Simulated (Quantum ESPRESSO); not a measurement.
# HgF2 (Fm-3m) in Quantum ESPRESSO: equation of state, part 2 of 2

Quantum ESPRESSO 7.5. The steps go on from the part before.

## (7) Single point, PBE, 14.74 Å³/atom

Contents of pw.in:

```
&CONTROL
  calculation = 'scf'
  prefix = 'pwscf'
  outdir = './tmp'
  pseudo_dir = './pseudo'
  tprnfor = .true.
  tstress = .true.
  disk_io = 'nowf'
/
&SYSTEM
  ibrav = 0
  nat = 3
  ntyp = 2
  ecutwfc = 60
  ecutrho = 440
  nbnd = 25
  occupations = 'smearing'
  smearing = 'fd'
  degauss = 0.00367493
/
&ELECTRONS
  conv_thr = 6d-10
  electron_maxstep = 120
  mixing_beta = 0.5
/
ATOMIC_SPECIES
Hg   200.5920 Hg_ONCV_PBE-1.0.oncvpsp.upf
F     18.9984 f_pbe_v1.4.uspp.F.UPF
CELL_PARAMETERS angstrom
   0.0000000000    2.8064515486    2.8064515486
   2.8064515486    0.0000000000    2.8064515486
   2.8064515486    2.8064515486    0.0000000000
ATOMIC_POSITIONS crystal
Hg     0.0000000000    0.0000000000    0.0000000000
F      0.7500000000    0.7500000000    0.7500000000
F      0.2500000000    0.2500000000    0.2500000000
K_POINTS automatic
8 8 8 0 0 0
```

Potentials or basis: SSSP 1.3 efficiency PBE.

Command:

```
$ OMP_NUM_THREADS=1 pw.x -in pw.in > pw.out
```

pw.out:

```text
This program is part of the open-source Quantum ESPRESSO suite
     for quantum simulation of materials; please cite
[... 9 lines left out ...]
     --------------------
     sticks:   dense  smooth     PW     G-vecs:    dense   smooth      PW
     Sum        1711     931    283                46367    18763    3119

     Using Slab Decomposition

     bravais-lattice index     =            0
     lattice parameter (alat)  =       7.5002  a.u.
     unit-cell volume          =     298.3316 (a.u.)^3
     number of atoms/cell      =            3
     number of atomic types    =            2
     number of electrons       =        34.00
     number of Kohn-Sham states=           25
     kinetic-energy cutoff     =      60.0000  Ry
     charge density cutoff     =     440.0000  Ry
     scf convergence threshold =      6.0E-10
     mixing beta               =       0.5000
     number of iterations used =            8  plain     mixing
     Exchange-correlation=  SLA  PW   PBX  PBC
                           (   1   4   3   4   0   0   0)

     celldm(1)=   7.500175  celldm(2)=   0.000000  celldm(3)=   0.000000
     celldm(4)=   0.000000  celldm(5)=   0.000000  celldm(6)=   0.000000

     crystal axes: (cart. coord. in units of alat)
               a(1) = (   0.000000   0.707107   0.707107 )
               a(2) = (   0.707107   0.000000   0.707107 )
               a(3) = (   0.707107   0.707107   0.000000 )

     reciprocal axes: (cart. coord. in units 2 pi/alat)
               b(1) = ( -0.707107  0.707107  0.707107 )
               b(2) = (  0.707107 -0.707107  0.707107 )
               b(3) = (  0.707107  0.707107 -0.707107 )

     PseudoPot. # 1 for Hg read from file:
     Hg_ONCV_PBE-1.0.oncvpsp.upf
     Pseudo is Norm-conserving, Zval = 20.0
     Generated using ONCVPSP code by D. R. Hamann
     Using radial grid of 1262 points,  8 beta functions with:
                l(1) =   0
                l(2) =   0
                l(3) =   1
                l(4) =   1
                l(5) =   2
                l(6) =   2
                l(7) =   3
                l(8) =   3

     PseudoPot. # 2 for F  read from file:
     f_pbe_v1.4.uspp.F.UPF
     Pseudo is Ultrasoft, Zval =  7.0
     Generated by new atomic code, or converted to UPF format
     Using radial grid of  799 points,  4 beta functions with:
                l(1) =   0
                l(2) =   0
                l(3) =   1
                l(4) =   1
     Q(r) pseudized with  8 coefficients,  rinner =    0.950   0.950   0.950

     atomic species   valence    mass     pseudopotential
     Hg               20.00   200.59200     Hg( 1.00)
     F                 7.00    18.99840     F ( 1.00)

     48 Sym. Ops., with inversion, found

   Cartesian axes

     site n.     atom                  positions (alat units)
         1        Hg     tau(   1) = (   0.0000000   0.0000000   0.0000000  )
         2        F      tau(   2) = (   1.0606602   1.0606602   1.0606602  )
         3        F      tau(   3) = (   0.3535534   0.3535534   0.3535534  )

     number of k points=    29  Fermi-Dirac smearing, width (Ry)=  0.0037
                       cart. coord. in units 2pi/alat
        k(    1) = (   0.0000000   0.0000000   0.0000000), wk =   0.0039062
        k(    2) = (   0.0883883   0.0883883  -0.0883883), wk =   0.0312500
        k(    3) = (   0.1767767   0.1767767  -0.1767767), wk =   0.0312500
        k(    4) = (   0.2651650   0.2651650  -0.2651650), wk =   0.0312500
        k(    5) = (  -0.3535534  -0.3535534   0.3535534), wk =   0.0156250
        k(    6) = (   0.1767767   0.0000000   0.0000000), wk =   0.0234375
[... 21 lines left out ...]
        k(   28) = (  -0.7071068   0.1767767  -0.0000000), wk =   0.0468750
        k(   29) = (  -0.7071068   0.3535534   0.0000000), wk =   0.0234375

     Dense  grid:    46367 G-vectors     FFT dimensions: (  54,  54,  54)

     Smooth grid:    18763 G-vectors     FFT dimensions: (  40,  40,  40)

     Initial potential from superposition of free atoms

     starting charge      33.9999, renormalised to      34.0000
     Starting wfcs are   18 randomized atomic wfcs +    7 random wfcs

     Self-consistent Calculation

     iteration #  1     ecut=    60.00 Ry     beta= 0.50
     Davidson diagonalization with overlap
     ethr =  1.00E-02,  avg # of iterations =  6.0

     total energy              =    -407.20362379 Ry
     estimated scf accuracy    <       0.45806064 Ry
[... 57 lines left out ...]
     iteration # 10     ecut=    60.00 Ry     beta= 0.50
     Davidson diagonalization with overlap
     ethr =  8.69E-12,  avg # of iterations =  3.7

     End of self-consistent calculation

          k = 0.0000 0.0000 0.0000 (  2277 PWs)   bands (ev):

  -105.2429 -53.5880 -53.5880 -53.5880 -14.5568 -13.7329   1.3710   1.3710
     1.3710   3.0346   3.0346   4.9665   4.9665   4.9665   6.2348   6.2348
     6.2348   7.1533  18.0119  18.0119  18.0119  21.6213  25.9137  25.9138
    28.1280
[... 24 lines left out ...]
  -105.2429 -53.5898 -53.5883 -53.5883 -14.1492 -14.0839   1.7795   1.7795
     2.9116   3.1234   3.1234   3.4053   3.8995   4.2547   4.2547   6.1603
     6.1603  10.7189  14.5159  19.4174  19.4174  23.5171  23.9017  23.9017
    25.6404

          k = 0.1768 0.0000 0.0000 (  2337 PWs)   bands (ev):

  -105.2429 -53.5883 -53.5881 -53.5881 -14.5054 -13.7741   1.4637   1.4637
     1.5969   2.8711   3.0560   4.3875   4.8764   4.8764   6.1343   6.1343
     6.1588   7.9707  16.9670  18.1993  18.1993  23.0155  24.6910  25.8964
    27.7917
[... 31 lines left out ...]
  -105.2429 -53.5891 -53.5884 -53.5882 -14.3437 -13.9058   1.6718   1.7365
     2.3469   2.7981   2.9970   3.3302   4.5190   4.7313   5.3104   5.9628
     6.1495   9.6928  15.5231  18.3757  19.0712  23.1597  23.8494  25.7366
    26.9003

          k = 0.0000-0.1768 0.1768 (  2311 PWs)   bands (ev):

  -105.2429 -53.5886 -53.5882 -53.5881 -14.4574 -13.8133   1.5295   1.5470
     1.8143   2.8768   3.0052   3.9377   4.7866   4.9020   5.8928   5.9779
     6.1903   8.5857  16.3668  18.2430  18.5499  23.7390  24.3821  25.2112
    27.8090

          k = 0.3536 0.0000 0.0000 (  2333 PWs)   bands (ev):

  -105.2429 -53.5889 -53.5884 -53.5884 -14.3783 -13.8716   1.7429   1.7429
     2.1943   2.2572   3.1080   3.8687   4.4826   4.4826   5.9280   6.0344
     6.0344   9.3709  15.6961  18.6083  18.6083  21.3394  25.8589  26.5263
    27.3438
[... 17 lines left out ...]
  -105.2429 -53.5895 -53.5890 -53.5885 -14.1337 -14.0796   1.8177   2.1262
     2.4411   2.7904   2.9563   3.2547   4.2489   4.4362   4.7825   5.7569
     6.0944  11.0180  15.4811  17.2781  19.4323  20.9001  24.5753  26.4050
    26.7154

          k = 0.0000-0.3536 0.3536 (  2337 PWs)   bands (ev):

  -105.2429 -53.5893 -53.5888 -53.5883 -14.2414 -13.9873   1.7726   1.9766
     2.6846   2.7547   2.7719   3.1337   4.3484   4.5587   5.1551   5.7398
     6.1102  10.4828  15.4896  17.6402  19.4058  21.8774  23.8741  26.4828
    27.0560

          k = 0.5303-0.0000 0.0000 (  2357 PWs)   bands (ev):

  -105.2429 -53.5895 -53.5886 -53.5886 -14.2466 -13.9662   1.5655   2.1919
     2.1919   2.9208   3.1606   3.7149   3.8142   3.8142   5.5758   6.0661
     6.0661  10.6936  15.0095  18.9570  18.9570  19.0497  25.4318  25.8284
    27.8081

          k =-0.0884-0.6187 0.6187 (  2338 PWs)   bands (ev):

  -105.2429 -53.5896 -53.5888 -53.5887 -14.1909 -14.0097   1.4447   2.3953
     2.4583   3.0004   3.0610   3.4058   3.6574   3.9882   5.3801   5.9278
     6.0870  11.1737  15.1211  17.7414  19.1145  19.4388  25.4063  25.8539
    27.1935

          k = 0.0000-0.5303 0.5303 (  2329 PWs)   bands (ev):

  -105.2429 -53.5895 -53.5891 -53.5886 -14.1358 -14.0647   1.6075   2.4032
     2.5107   2.7864   2.7894   3.3701   3.9316   4.4041   5.0468   5.7130
     6.0856  11.2760  15.8802  16.6005  19.2957  19.9527  25.8358  25.9261
    26.1762

          k =-0.7071 0.0000 0.0000 (  2346 PWs)   bands (ev):

  -105.2429 -53.5898 -53.5887 -53.5887 -14.1906 -14.0046   1.2898   2.5745
     2.5745   3.1826   3.3045   3.3279   3.3279   3.6791   5.3498   6.0988
     6.0988  11.3184  14.8654  17.9831  19.0843  19.0843  25.0094  25.8182
    27.6759

          k = 0.3536 0.1768 0.0000 (  2342 PWs)   bands (ev):

  -105.2429 -53.5891 -53.5885 -53.5883 -14.3388 -13.9059   1.7300   1.7992
     2.3757   2.4140   3.0999   3.4607   4.4417   4.6162   5.6851   5.8157
     6.1103   9.7480  15.5793  18.3065  18.9108  21.8211  24.8997  26.8340
    26.8857
[... 24 lines left out ...]
  -105.2429 -53.5894 -53.5890 -53.5886 -14.1391 -14.0636   1.7506   2.2154
     2.3914   2.7730   2.8976   3.3363   4.1261   4.3910   5.0996   5.5428
     6.1308  11.2208  15.7784  17.1547  18.2851  20.8960  24.9203  26.0488
    26.3134

          k = 0.0000-0.3536 0.5303 (  2328 PWs)   bands (ev):

  -105.2429 -53.5893 -53.5891 -53.5885 -14.1413 -14.0666   1.8968   2.1541
     2.2705   2.7635   2.9202   3.2814   4.2690   4.5027   4.9313   5.5647
     6.1221  11.1039  15.8501  17.0189  18.6064  21.2496  24.3596  26.3664
    26.4491

          k =-0.7071 0.1768-0.0000 (  2346 PWs)   bands (ev):

  -105.2429 -53.5896 -53.5889 -53.5887 -14.1641 -14.0325   1.4663   2.5797
     2.6013   2.6428   2.9118   3.3560   3.9721   4.0101   5.3112   5.7090
     6.1336  11.3296  15.4196  17.4264  18.2969  20.1971  25.5016  25.9696
    26.1295

          k =-0.7071 0.3536 0.0000 (  2328 PWs)   bands (ev):

  -105.2429 -53.5892 -53.5892 -53.5887 -14.0990 -14.0990   1.9250   1.9924
     2.5849   2.6977   2.6977   3.3594   4.1942   4.8465   4.8465   5.2754
     6.1655  11.3409  16.7661  16.7661  17.1288  21.3914  24.5392  26.0330
    26.0330

     the Fermi energy is     6.8010 ev

!    total energy              =    -407.36766981 Ry
     estimated scf accuracy    <          8.0E-11 Ry
     smearing contrib. (-TS)   =      -0.00000028 Ry
     internal energy E=F+TS    =    -407.36766953 Ry

     The total energy is F=E-TS. E is the sum of the following terms:
     one-electron contribution =    -209.98350431 Ry
     hartree contribution      =     116.47005564 Ry
     xc contribution           =     -46.18385867 Ry
     ewald contribution        =    -267.67036219 Ry

     convergence has been achieved in  10 iterations

     Forces acting on atoms (cartesian axes, Ry/au):

     atom    1 type  1   force =    -0.00000000   -0.00000000    0.00000000
     atom    2 type  2   force =     0.00000000    0.00000000   -0.00000000
     atom    3 type  2   force =    -0.00000000   -0.00000000    0.00000000

     Total force =     0.000000     Total SCF correction =     0.000000

     Computing stress (Cartesian axis) and pressure

          total   stress  (Ry/bohr**3)                   (kbar)     P=       11.59
   0.00007878   0.00000000   0.00000000           11.59        0.00        0.00
   0.00000000   0.00007878   0.00000000            0.00       11.59        0.00
   0.00000000   0.00000000   0.00007878            0.00        0.00       11.59

=------------------------------------------------------------------------------=
   JOB DONE.
=------------------------------------------------------------------------------=
```

Run time: 35 s. Hardware: 1 thread of Arm Neoverse V1, shared host; peak memory 0.13 GiB.

What came out:

```yaml
Free_energy: -5542.5195 eV
Pressure: 1.2 GPa
Band_gap_on_the_k_mesh: 0.92 eV, direct
```

Caveat: spin-orbit coupling is left out, which moves the levels of the heavy elements.

## (8) Single point, PBE, 15.02 Å³/atom

pw.in, as its differences from that of step 7:

```diff
@@ -29,5 +29,5 @@
 CELL_PARAMETERS angstrom
-   0.0000000000    2.8064515486    2.8064515486
-   2.8064515486    0.0000000000    2.8064515486
-   2.8064515486    2.8064515486    0.0000000000
+   0.0000000000    2.8243275181    2.8243275181
+   2.8243275181    0.0000000000    2.8243275181
+   2.8243275181    2.8243275181    0.0000000000
 ATOMIC_POSITIONS crystal
```

Command:

```
$ OMP_NUM_THREADS=1 pw.x -in pw.in > pw.out
```

Run time: 37 s. Hardware: 1 thread of Arm Neoverse V1, shared host; peak memory 0.14 GiB.

Results (log left out):

| Quantity | Value |
| --- | --- |
| Free energy | -5542.5215 eV |
| Pressure | -0.5 GPa |
| Band gap on the k mesh | 0.92 eV, direct |

Caveat: spin-orbit coupling is left out, which moves the levels of the heavy elements.

## (9) Equation of state, PBE

Potentials or basis: SSSP 1.3 efficiency PBE.

No new run: the results of the series are fitted here.

What came out:

```
Equilibrium volume                      : 14.94 Å³/atom
Bulk modulus                            : 86 GPa
Pressure derivative of the bulk modulus : 5.0
```

Energy against volume, from the lowest point:
```csv
volume (Å³/atom),energy (meV/atom)
13.319,59.54
13.603,38.83
13.886,23.09
14.169,11.80
14.453,4.46
14.736,0.66
15.019,0.00
```
